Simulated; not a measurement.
## Compressing NbAgO3: a fit and a missing row

NbAgO3, Pm-3m, a = 3.961 Å. The structure is a Materials Project entry; whether it is the stable form wasn't checked. The program: r2SCAN, PAW, 500 eV, Γ-centred 8×8×8 mesh on 5 atoms, Gaussian smearing 0.02 eV; no spin polarisation. Symmetry fixes shape and atoms, so the cell is only scaled; pressure is positive in compression.

| V (Å³/atom) | P (GPa) |
| --- | --- |
| 11.683 | ? |
| 12.056 | 6.97 |
| 12.429 | 0.04 |
| 12.802 | -5.85 |
| 13.175 | -10.84 |

**Question.** Take V0 = 12.429 Å³/atom, count pressures from its P0 = 0.04 GPa, fit the third-order Birch–Murnaghan form to the other rows, and predict the missing pressure.

**Answer.** With the Eulerian strain f = ½[(V0/V)^(2/3) − 1] and y = (P − P0)/[3f(1 + 2f)^(5/2)], the form is the line y = B0 + 1.5 B0 (B0′ − 4) f. Rows (f, y): 0.01026, 214.0; -0.00976, 211.3; -0.01906, 209.7. Means f = -0.006187, y = 211.67; Σ(Δf)² = 0.0004490, ΣΔfΔy = 0.06500; the slope is their ratio. y = 212.6 + 144.8 f GPa, so B0 = 212.6 GPa and B0′ = 4 + 2 × (144.8)/(3 × 212.6) = 4.45. At V = 11.683, f = 0.02106, y = 215.65 and P = 15.15 GPa. The run gave 15.14 GPa, so the fit is 0.01 GPa too high, within twice the rms miss on the fitted rows (0.005 GPa). The form still works here, 33 % of the fitted range beyond its end.

Symmetry holds off the tilts and polar distortions that many cubic perovskites undergo.

Cost: 5 runs of about 1.1 core-minutes in all, on AMD EPYC 7R43 (Zen 3) (shared hosts).